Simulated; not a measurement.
# In2Ag: computed properties

All numbers below come from DFT PBE, scalar-relativistic, plane waves, PAW.

Settings: cutoff 420 eV, Γ-centred mesh 8×8×8 on the computed 6-atom cell, Gaussian smearing of 0.10 eV; no spin polarisation.

The structure is relaxed at this level of theory with its symmetry kept. Whether it is the stable form of this composition wasn't checked.

```xyz
6
Lattice="-3.4733 3.4733 2.9089 3.4733 -3.4733 2.9089 3.4733 3.4733 -2.9089" Properties=species:S:1:pos:R:3 pbc="T T T"
In    4.5515    1.0783    0.0000
In    2.3950    1.0783    2.9089
In   -1.0783    2.3950    2.9089
In    1.0783    2.3950    0.0000
Ag    0.0000    0.0000    4.3634
Ag    0.0000    0.0000    1.4545
```

| Property | Result |
| --- | --- |
| Space group | I4/mcm (No. 140) |
| Volume per atom | 23.39 Å³ |
| Formation energy from the elements' standard states (uncorrected) | -0.033 eV/atom |
| Kohn–Sham band gap | none (metal) |
| Density of states at the Fermi level | 2.38 states/eV per cell |
| Löwdin character within 0.5 eV of the Fermi level | In 5p 67 %, In 5s 19 % |
| Bulk modulus | 50 GPa |
| Its pressure derivative | 6.1 |
| Bader charges (e) | In (4 in the cell) 0.21, Ag (2 in the cell) -0.41 |

Cost: 11 of the runs behind this needed 4.6 s to 2.3 min of wall time each (median 71 s), on one thread (processor not recorded). Of these: PBE fixed-volume relaxation (7 runs), 50 to 82 s each; PBE single point, 1.8 min; PBE cell relaxation, 2.3 min. The times give a sense of scale, and aren't a controlled comparison. The program was a development build.
